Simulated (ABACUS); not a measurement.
YN:

```
Y N
1.0
     0.00000    2.43850    2.43850
     2.43850    0.00000    2.43850
     2.43850    2.43850    0.00000
Y N
1 1
Direct
  0.00000 0.00000 0.00000
  0.50000 0.50000 0.50000
```

```yaml
Program: ABACUS 3.10.1
Task: single point
Functional: PBE
Potentials_or_basis: PseudoDojo NC SR 0.4.1 PBE standard
Cutoff: 1143 eV
Density_cutoff: 4572 eV
Basis: plane waves
k_mesh: 9 × 9 × 9
Occupations: fermi-dirac, width 0.05 eV
Spin: no spin polarisation
```

On this cell: pressure 2.9 GPa; largest force zero by symmetry; band gap on the k mesh none (metal or under the smearing width).

The same run follows on a disturbed copy (atoms moved at random, drawn with an rms of 0.05 Å):

```
CELL_PARAMETERS angstrom
0.00000 2.43850 2.43850
2.43850 0.00000 2.43850
2.43850 2.43850 0.00000
ATOMIC_POSITIONS crystal
Y 0.01193 0.98222 0.01773
N 0.49027 0.50510 0.50827
```

Task: What does the disturbed cell give?

Result: The energy (extrapolated to zero smearing) moves by +2.3 meV/atom; pressure 3.1 GPa; largest force 0.164 eV/Å; band gap on the k mesh 0.34 eV, indirect (least direct gap 0.70 eV).

Forces on the atoms (eV/Å):
```
Y    0.054 -0.155  0.005
N   -0.054  0.155 -0.005
```

Stress tensor (GPa, compression positive):
```
2.88 0.08 0.00
0.08 3.90 0.01
0.00 0.01 2.64
```

Caveats: an odd mesh through Γ misses points on the zone boundary, where band edges often lie (some runs).

Of two timed runs behind this (PBE single point; inputs of 2 atoms), the shorter took 16 s of wall time and the longer 2 min, on 4 MPI ranks of Intel Xeon Platinum 8259CL (Skylake/Cascade Lake). Launch command: `OMP_NUM_THREADS=1 mpirun -np 4 abacus > log`. The hosts were shared, so the times are rough.
